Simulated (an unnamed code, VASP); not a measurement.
**AlAs in VASP and in the unnamed code**

The input INCAR:

```
PREC = Accurate
ENCUT = 520
EDIFF = 1E-6
ISMEAR = 0
SIGMA = 0.05
LREAL = F
LASPH = T
NELM = 100
ALGO = Fast
ISIF = 2
LWAVE = F
LCHARG = F
GGA = PE
NBANDS = 16
```

Contents of KPOINTS:

```
Automatic mesh
0
Gamma
  9 9 4
```

POSCAR

```
AlAs
1.0
    4.0023940520      0.0000000000      0.0000000000
   -2.0011970260      3.4661749250      0.0000000000
    0.0000000000      0.0000000000      6.5778050000
Al As
2 2
Direct
    0.3333333333      0.6666666667      0.0006830000
    0.6666666667      0.3333333333      0.5006830000
    0.3333333333      0.6666666667      0.3525130403
    0.6666666667      0.3333333333      0.8525130403
```

Input for the unnamed code:

```yaml
crystal:
  lattice:
    - [4.002394052, 0.0, 0.0]
    - [-2.001197026, 3.466174925, 0.0]
    - [0.0, 0.0, 6.577805]
  atoms:
    - { symbol: Al, position: [0.3333333333, 0.6666666667, 0.000683] }
    - { symbol: Al, position: [0.6666666667, 0.3333333333, 0.500683] }
    - { symbol: As, position: [0.3333333333, 0.6666666667, 0.3525130403] }
    - { symbol: As, position: [0.6666666667, 0.3333333333, 0.8525130403] }
basis:
  ecutwfc: 420
kpoints:
  mp_grid: { grid: [9, 9, 4] }
hamiltonian:
  xc: pbe
scf:
  occupations: { method: gaussian, width: 0.05 }
output:
  forces: true
  stress: true
  eigenvalues: true
```

Change from the starting cell: all As atoms moved -0.150 Å, as atom 3 along Cartesian [0 0 1].

Alike in both runs: task single point; functional PBE; k mesh 9 × 9 × 4; occupations gaussian, width 0.05 eV; no spin polarisation.

|  | VASP | unnamed code |
| --- | --- | --- |
| version | VASP 6.6.1 | unnamed code |
| potentials or method | VASP PAW PBE potentials, release 64 (Al, As) | scalar-relativistic, plane waves, PAW |
| plane-wave cutoff (eV) | 520 | 420 |
| valence electrons in the cell | 16 | 36 |

|  | VASP | unnamed code | unnamed code less VASP |
| --- | --- | --- | --- |
| gap on the k mesh at the Fermi level (eV) | 1.57 | 1.58 | +0.010 |
| least direct gap on the mesh (eV) | 1.77 | 1.77 | -0.006 |
| pressure (GPa) | 2.9 | 2.7 | -0.19 |
| largest component of the traceless stress (GPa) | 6.02 | 5.93 | -0.083 |
| rms of the force components (eV/Å) | 0.998 | 0.990 | -0.0077 |

Atom by atom the forces differ by 0.008 eV/Å (rms over components). With one functional, cell and mesh, what is left measures potentials, basis and numerics. The two sets of potentials don't hold the same shells in valence.

Caveats: an odd mesh through Γ misses points on the zone boundary, where band edges often lie; forces of over 1 eV/Å show positions far from the minimum, so gaps and moduli don't describe the material at rest.
